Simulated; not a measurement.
# Stress against strain in SiC

```
CELL_PARAMETERS angstrom
3.07600 0.00000 0.00000
-1.53800 2.66389 0.00000
0.00000 0.00000 5.04800
ATOMIC_POSITIONS crystal
Si 0.33333 0.66667 0.00000
Si 0.66667 0.33333 0.50000
C 0.33333 0.66667 0.38500
C 0.66667 0.33333 0.88500
```

Atom numbers follow the list: Si1, Si2, C3, C4.

The geometry is COD entry 9008875, unchecked; take it as a test cell.

These are results of DFT, PBE, all-electron LAPW, scalar-relativistic, not measurements.

The runs use a Γ-centred 15×15×8 k mesh, Fermi–Dirac smearing of 0.08 eV, basis error target 1 meV/atom, no spin polarisation.

The strain is applied along the Cartesian axes of the cell as listed (the other components stay zero). Fractional coordinates are held (clamped ions).

σ is the change of stress from the unstrained cell, whose pressure is 3.71 GPa (positive in compression); in σ tension is positive, so slopes are stress–strain coefficients at that pressure.

Only quantities that a quadratic follows smoothly over the whole series are listed; rougher ones are left out.

```
    εzz  σzz (GPa)  σxx (GPa)
-0.0300     -17.49      -1.47
-0.0100      -5.39      -0.46
 0.0000       0.00       0.00
 0.0100       4.98       0.44
 0.0200       9.59       0.85
 0.0300      13.83       1.25
```

**Question.** Fit the series and read off the stiffness at zero strain.

**Answer.** Least-squares fits y = p0 + p1 x + p2 x² to the rows give σzz (GPa): p1 = 521, p2 = -2000; σxx (GPa): p1 = 45.2, p2 = -120. So C33 = 521 GPa and C13 = 45 GPa, for these axes.

**Question.** One run, at εzz = -0.0200, is withheld. Predict its row.

**Answer.** The fits give -11.25, -0.95; the run gave -11.21, -0.95.

Time and hardware: 7 timed runs behind this (inputs of 4 atoms) needed 52 to 63 s of wall time each (median 61 s), on one thread of Intel Xeon Platinum 8375C (Ice Lake) or Intel Xeon Platinum 8488C (Sapphire Rapids). Launch command: `dft run input.yaml --threads 1 --pin off --max-ram 4096MiB --backend cpu --events-out ev --progress --plain --runs-dir out`. The hosts were shared with other jobs. The program was a development build.
